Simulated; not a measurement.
# TaSe2 (P-3m1): relaxation of cell and atoms with LDA

Aim: the relaxation of cell and atoms of TaSe2 with LDA.

Everything below comes from runs of the program. Logs are shortened: lines on timing, memory, paths and dates and some standing lists are left out, and cuts for length are marked.

### Step 1. The crystal as given

It takes space group P-3m1 (No. 164, trigonal). Conventional cell: a = 3.510 Å, b = 3.510 Å, c = 6.600 Å, α = 90.00°, β = 90.00°, γ = 120.00°. Ta (site symmetry -3m) is surrounded by 6 Se at 2.60 Å. Se (site symmetry 3m) has 3 Ta at 2.60 Å as nearest neighbours.

The cell is a database's computed one.

### Step 2. Relaxation of cell and atoms, LDA

Contents of run.py:

```python
import json

import numpy as np

import dft as az

calculation = (
    az.Crystal.from_extxyz("TaSe2.xyz")
    .calculation()
    .kpoints(9, 9, 4)
    .functional("lda")
    .pseudopotentials(kind="paw", partial_waves="polarizable")
    .mixing(algorithm="msr1", beta=0.7, ndim=2)
    .occupations(method="gaussian", width=0.1)
    .relax(force_tolerance=0.01, max_steps=40, cell=True, stress_tolerance=0.05)
    .forces()
    .stress()
)
outcome = calculation.run(threads=2, events_out="events.jsonl")

report = outcome.report
for line in open("events.jsonl"):
    event = json.loads(line)
    if event["event"] == "scf_iter":
        d = event["data"]
        print(f"SCF {d['iter']:3d}  HF = {d['harris_foulkes_ev']:.6f} eV  dr2 = {d['dr2_ev']:.2e} eV")
    elif event["event"] in ("relax_step", "md_step"):
        d = event["data"]
        print(f"{event['event']} {d['step']:3d}  E = {d['lagrangian_ev']:.6f} eV")
np.set_printoptions(precision=5, suppress=True, linewidth=110)
print("converged:", report["converged"], "after", report["n_iterations"], "iterations")
print(f"free energy {report['free_energy_ev']:.6f} eV, Fermi level {report['fermi_energy_ev']:.4f} eV")
for key in ("band_edges_ev", "magnetization_mub", "site_moments_mub", "site_moments_nc_mub", "forces_ev_ang",
                "stress_gpa"):
    if report.get(key) is not None:
        print(key, np.array(report[key]), sep="\n")
```

Contents of TaSe2.xyz:

```xyz
3
Lattice="3.5098476785 0.0000000000 0.0000000000 -1.7549238393 3.0396172530 0.0000000000 0.0000000000 0.0000000000 6.5995988500" Properties=species:S:1:pos:R:3 pbc="T T T"
Ta     0.0000000000      0.0000000000      0.0000000000
Se    -0.0000000002      2.0264115021      1.6275090555
Se     1.7549238394      1.0132057509      4.9720897945
```

Potentials or basis: built-in PAW polarizable.

Started as:

```bash
python run.py
```

The log of the run:

```text
DeckWarning: basis.ecutwfc = 420 eV, auto-derived from the records' recommended cutoffs: set by Ta (normal level)
PlacementWarning: RAYON_NUM_THREADS=2 ignored (pool sized by the plan → 2); use plan(threads=…)
SCF   1  HF = -20451.468946 eV  dr2 = 1.26e-02 eV
SCF   2  HF = -20451.466722 eV  dr2 = 2.30e-03 eV
SCF   3  HF = -20451.466477 eV  dr2 = 5.56e-04 eV
SCF   4  HF = -20451.466386 eV  dr2 = 3.43e-05 eV
SCF   5  HF = -20451.466371 eV  dr2 = 1.71e-05 eV
SCF   6  HF = -20451.466369 eV  dr2 = 4.35e-06 eV
SCF   7  HF = -20451.466368 eV  dr2 = 1.84e-07 eV
SCF   8  HF = -20451.466368 eV  dr2 = 1.06e-08 eV
relax_step   1  E = -20451.466368 eV
SCF   1  HF = -20451.781810 eV  dr2 = 1.49e+00 eV
SCF   2  HF = -20451.571730 eV  dr2 = 4.03e-02 eV
SCF   3  HF = -20451.559260 eV  dr2 = 6.06e-03 eV
SCF   4  HF = -20451.558223 eV  dr2 = 4.72e-04 eV
SCF   5  HF = -20451.558215 eV  dr2 = 1.82e-04 eV
SCF   6  HF = -20451.558163 eV  dr2 = 1.98e-05 eV
SCF   7  HF = -20451.558157 eV  dr2 = 2.35e-06 eV
SCF   8  HF = -20451.558157 eV  dr2 = 5.88e-07 eV
SCF   9  HF = -20451.558157 eV  dr2 = 3.07e-07 eV
SCF  10  HF = -20451.558157 eV  dr2 = 9.94e-09 eV
relax_step   2  E = -20451.558157 eV
SCF   1  HF = -20451.599815 eV  dr2 = 2.38e-02 eV
SCF   2  HF = -20451.594014 eV  dr2 = 5.59e-04 eV
SCF   3  HF = -20451.594000 eV  dr2 = 7.18e-05 eV
SCF   4  HF = -20451.593992 eV  dr2 = 2.34e-05 eV
SCF   5  HF = -20451.593990 eV  dr2 = 1.90e-06 eV
SCF   6  HF = -20451.593990 eV  dr2 = 6.25e-07 eV
SCF   7  HF = -20451.593990 eV  dr2 = 7.23e-08 eV
relax_step   3  E = -20451.593990 eV
SCF   1  HF = -20451.606514 eV  dr2 = 4.45e-02 eV
SCF   2  HF = -20451.598619 eV  dr2 = 5.35e-03 eV
SCF   3  HF = -20451.597313 eV  dr2 = 9.09e-05 eV
SCF   4  HF = -20451.597318 eV  dr2 = 9.33e-06 eV
SCF   5  HF = -20451.597322 eV  dr2 = 2.18e-06 eV
SCF   6  HF = -20451.597321 eV  dr2 = 2.53e-07 eV
relax_step   4  E = -20451.597321 eV
SCF   1  HF = -20451.600182 eV  dr2 = 1.07e-02 eV
SCF   2  HF = -20451.598526 eV  dr2 = 1.27e-03 eV
SCF   3  HF = -20451.598229 eV  dr2 = 2.54e-05 eV
SCF   4  HF = -20451.598229 eV  dr2 = 2.84e-06 eV
SCF   5  HF = -20451.598230 eV  dr2 = 2.57e-07 eV
SCF   6  HF = -20451.598230 eV  dr2 = 6.00e-08 eV
relax_step   5  E = -20451.598230 eV
SCF   1  HF = -20451.598292 eV  dr2 = 8.82e-05 eV
SCF   2  HF = -20451.598276 eV  dr2 = 1.35e-05 eV
SCF   3  HF = -20451.598272 eV  dr2 = 1.98e-07 eV
SCF   4  HF = -20451.598272 eV  dr2 = 2.04e-08 eV
SCF   5  HF = -20451.598272 eV  dr2 = 2.77e-09 eV
relax_step   6  E = -20451.598272 eV
SCF   1  HF = -20451.596752 eV  dr2 = 8.79e-07 eV
SCF   2  HF = -20451.596752 eV  dr2 = 4.60e-07 eV
SCF   3  HF = -20451.596752 eV  dr2 = 3.77e-08 eV
SCF   4  HF = -20451.596752 eV  dr2 = 3.79e-09 eV
SCF   5  HF = -20451.596752 eV  dr2 = 1.17e-10 eV
SCF   6  HF = -20451.596752 eV  dr2 = 9.66e-12 eV
relax_step   7  E = -20451.596752 eV
converged: True after 6 iterations
free energy -20451.596752 eV, Fermi level 12.7146 eV
magnetization_mub
0.0
forces_ev_ang
[[ 0.       0.       0.     ]
 [-0.       0.      -0.00063]
 [ 0.      -0.       0.00063]]
stress_gpa
[[-0.019   0.     -0.    ]
 [ 0.     -0.019   0.    ]
 [-0.      0.     -0.0297]]
```

It took 14 s on 2 threads of Arm Neoverse V2, shared host; peak memory 0.51 GiB.

What came out:

```
Free energy                            : -20451.5968 eV
Relaxed volume                         : 20.42 Å³/atom
Relaxed cell                           : a = 3.396 Å, b = 3.396 Å, c = 6.134 Å, α = 90.00°, β = 90.00°, γ = 120.00°
Space group after relaxing (to 0.05 Å) : P-3m1 (No. 164)
Energy gained by relaxing              : 43.5 meV/atom
Ionic steps                            : 7
Pressure after relaxing                : 0.0 GPa
```

The path:
```tsv
step	energy change (eV)	largest force (eV/Å)	volume (Å³)
1	0.0000	0.1988	70.41
2	-0.0918	0.3159	62.20
3	-0.1276	0.0159	62.34
4	-0.1310	0.0550	60.65
5	-0.1319	0.0005	61.35
6	-0.1319	0.0010	61.27
7	-0.1304	0.0006	61.27
```

Final structure:
```
CELL_PARAMETERS angstrom
3.39600 0.00000 0.00000
-1.69800 2.94102 0.00000
0.00000 0.00000 6.13446
ATOMIC_POSITIONS crystal
Ta 0.00000 0.00000 0.00000
Se 0.33333 0.66667 0.27031
Se 0.66667 0.33333 0.72969
```
